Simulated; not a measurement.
A (110) slab of MoSe₂ (R3m (No. 160)), 7 planes, outer planes MoSe2 (top) and MoSe2 (bottom), with 21 atoms (Mo7Se14) in a surface cell of A = 37.208 Å², as cut from the bulk:

```xyz
21
Lattice="5.6674 0.0000 0.0000 1.8891 6.5652 0.0000 0.0000 0.0000 24.8162" Properties=species:S:1:pos:R:3 pbc="T T T"
Mo    4.7228    0.0032    7.5000
Se    2.8337    4.9050    7.5000
Se    0.9446    1.6655    7.5000
Mo    1.8891    0.0032    9.1360
Se    5.6674    4.9050    9.1360
Se    3.7782    1.6655    9.1360
Mo    4.7228    0.0032   10.7721
Se    2.8337    4.9050   10.7721
Se    0.9446    1.6655   10.7721
Mo    1.8891    0.0032   12.4081
Se    5.6674    4.9050   12.4081
Se    3.7782    1.6655   12.4081
Mo    4.7228    0.0032   14.0441
Se    2.8337    4.9050   14.0441
Se    0.9446    1.6655   14.0441
Mo    1.8891    0.0032   15.6801
Se    5.6674    4.9050   15.6801
Se    3.7782    1.6655   15.6801
Mo    4.7228    0.0032   17.3162
Se    2.8337    4.9050   17.3162
Se    0.9446    1.6655   17.3162
```

Theory: DFT PBEsol, scalar-relativistic, plane waves, PAW. Cutoff 420 eV; k points 5×4×1 on the computed 21-atom cell (Γ-centred); Gaussian smearing, width 0.05 eV; no spin polarisation. The cell repeats along c with a dipole correction in the vacuum.

Against the same 21 atoms in the bulk, the slab as cut lies 9.061 eV higher and the relaxed slab 8.249 eV higher.

Q: Work out the surface energy before and after relaxation.

A: The slab has two faces, so γ = (E_slab − N·E_bulk)/(2A), the mean of both. As cut: 9.061/(2 × 37.208) = 0.1218 eV/Å², and 1 eV/Å² = 16.02 J/m², so γ = 1.95 J/m². Relaxed: 8.249/(2 × 37.208) = 0.1108 eV/Å² = 1.78 J/m². Relaxation recovers 9 % of the cost of cutting.

Q: What is the ideal work of this cut, per area?

A: Griffith's ideal work is 2γ: 3.90 J/m² if the new faces stay rigid, 3.55 J/m² if they relax. One thickness was run, 7 planes, so γ can still shift with it.

The reference crystal is a form of MoSe2, which isn't its usual structure.

Wall time of the runs, where recorded: PBEsol single point (2 runs, 3 to 21 atoms), 36 to 93 s each on 1 to 4 threads; PBEsol cell relaxation (3 atoms), 2 min on one thread; PBEsol relaxation (21 atoms), 8.9 min on 4 threads. They ran on Arm Neoverse V2 or Intel Xeon Platinum 8259CL (Skylake/Cascade Lake). Launch command of the longest: `dft run input.yaml --threads 4 --pin off --max-ram 10240MiB --backend cpu --events-out ev --progress --plain --runs-dir out`. Each time covers all that its run computed. The hosts were shared with other jobs. The program was a development build.
